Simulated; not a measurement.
# GaAs films: biaxial stress and wafer bow

Plane-wave DFT, PBE, scalar-relativistic PAW potentials, cutoff 420 eV, no spin-orbit coupling; no spin polarisation. GaAs in space group P6_3mc, the wurtzite form, not the usual zinc blende, strained equally along a and b of the conventional cell, with c and the atoms relaxed within the symmetry (a film with c along the normal). Stress is the in-plane mean, tension positive.

| strain (%) | stress (GPa) | E − E(0) (meV/atom) |
| --- | --- | --- |
| -4.5 | -8.10 | 50.0 |
| -3.0 | -5.09 | 21.5 |
| -1.5 | -2.41 | 5.2 |
| +0.0 | -0.03 | 0.0 |
| +1.5 | 2.09 | 4.7 |
| +3.0 | 3.87 | 18.2 |
| +4.5 | ? | 39.4 |

Problem. Fit the stress, get the biaxial modulus and predict the missing row.

Solution. A parabola through the given rows is σ = -0.02 + 1.496 ε -0.0666 ε² GPa (ε in %), so M = dσ/dε = 150 GPa at zero. It predicts 5.36 GPa at +4.5 %; the run gave 5.39 GPa. The miss is 0.03 GPa, so the fit holds even one step beyond its range. The negative square term means that the film is stiffer in compression than in tension. The energies check it: E/V = Mε² at small strain, and a cubic fit with V = 23.69 Å³/atom gives M = 149 GPa, in agreement.

Problem. How much does a 50 nm film at +0.5 % strain bow a 300 mm Si(001) wafer 775 μm thick?

Solution. The fit, without its small constant, gives σ = 0.73 GPa. Stoney's formula, κ = 6σt_f/(M_s t_s²) with M_s = 180.5 GPa for Si(001) (literature), gives |κ| = 2.02×10⁻³ m⁻¹ and a bow κr²/2 = 22.7 μm at r = 150 mm, with the film side concave (tension pulls the edges up). This assumes a single-crystal or fully textured, unrelaxed film at 0 K.

The gap is zero at +4.5 % and open in the other rows; where it is zero the stresses hang on mesh and smearing, and a semilocal functional can close a small gap that the real crystal has.

Cost: about 10 core-minutes for the runs cited, on Intel Xeon Platinum 8488C (Sapphire Rapids) (shared hosts).